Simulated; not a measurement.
Input of a run:

The input input.yaml:

```yaml
crystal:
  lattice:
    - [2.842, 0.0, 0.0]
    - [0.0, 2.842, 0.0]
    - [0.0, 0.0, 3.809]
  atoms:
    - { symbol: Rh, position: [0.5, 0.5, 0.5] }
    - { symbol: Nb, position: [0.0, 0.0, 0.0] }
kpoints:
  mp_grid: { grid: [9, 9, 7] }
  band_path:
    path:
      - [0.0, 0.0, 0.0]
      - [0.0, 0.5, 0.0]
      - [0.5, 0.5, 0.0]
      - [0.0, 0.0, 0.0]
      - [0.0, 0.0, 0.5]
      - [0.0, 0.5, 0.5]
      - [0.5, 0.5, 0.5]
      - [0.0, 0.0, 0.5]
    npoints: 12
scf:
  occupations: { method: fermi_dirac, width: 0.05 }
hamiltonian:
  xc: pbesol
  pseudopotentials:
    kind: all_electron
    lapw: { basis_error: 0.001 }
    relativity: none
output:
  forces: true
  stress: true
  eigenvalues: true
```

Potentials or basis: all-electron LAPW, non-relativistic.

Command:

```console
$ dft run input.yaml --threads 1 --pin off --max-ram 3072MiB --backend cpu --events-out ev --progress --plain --runs-dir out
```

Q: What does it give for the pressure?

A: 3.8 GPa.

Q: Predict the band gap along the path.

A: None (metal or under the smearing width).

Levels at the corners of the path, in eV from the Fermi level:
```tsv
point	band 25	band 26	band 27	band 28	band 29	band 30	band 31	band 32
Γ	-2.35	-2.35	-1.03	-0.79	1.08	3.98	3.98	4.20
X	-2.58	-1.88	-1.59	-1.50	-1.40	1.12	2.66	2.88
M	-4.97	0.41	1.28	3.53	3.53	3.70	3.78	3.78
Γ	-2.35	-2.35	-1.03	-0.79	1.08	3.98	3.98	4.20
Z	-2.53	-1.61	-1.61	-1.17	-0.62	1.40	1.82	1.82
R	-2.48	-2.47	-0.51	0.94	1.45	1.99	3.03	3.97
A	-3.19	-1.89	-1.89	-1.36	0.42	2.67	5.83	9.67
Z	-2.53	-1.61	-1.61	-1.17	-0.62	1.40	1.82	1.82
```

Caveat: relativity is left out, which matters for the heavier elements.

Cost: the PBEsol band structure behind this (2 atoms in its input) needed 23 s of wall time on one thread of Arm Neoverse V2, with a peak memory of 0.38 GiB. The host was shared, and the program was a development build.
